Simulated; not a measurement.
## V: the effect of functional

The system is V.

```
V
1.0
     2.65537    0.00000    0.00000
    -1.32769    2.29962    0.00000
     0.00000    0.00000    4.81597
V
2
Direct
  0.33333 0.66667 0.25000
  0.66667 0.33333 0.75000
```

This isn't the form of V at room conditions, which is bcc.

The cell isn't the ideal one: volume scaled by 1.06.

Alike in all runs:

```yaml
Program: an electronic-structure code
Task: single point
Potentials_or_basis: all-electron LAPW, scalar-relativistic
Cutoff: 250 eV (chosen from the basis error)
Basis_error_allowed: 0.001 eV/atom
k_mesh: 12 × 12 × 6
Occupations: fermi-dirac, width 0.05 eV
Spin: collinear spin, ferromagnetic start
Starting_moments: "[2.0, 2.0] μB"
```

**Question.** One run gave: pressure -10.6 GPa; moment 1.03 μB. Which functional did it use?
A. r2SCAN
B. LDA
C. PBEsol

**Answer.** A.

```tsv
functional	pressure (GPa)	moment (μB)
LDA	-20.5	0.00
PBEsol	-15.4	0.00
r2SCAN	-10.6	1.03
```

Caveats: the starting moments weren't kept (some runs).

Run times: 3 timed runs behind this (inputs of 2 atoms) needed 16 to 36 s of wall time each, on 2 threads of Arm Neoverse V1 or Arm Neoverse V2. The hosts were shared, so the times are rough. The program was a development build.
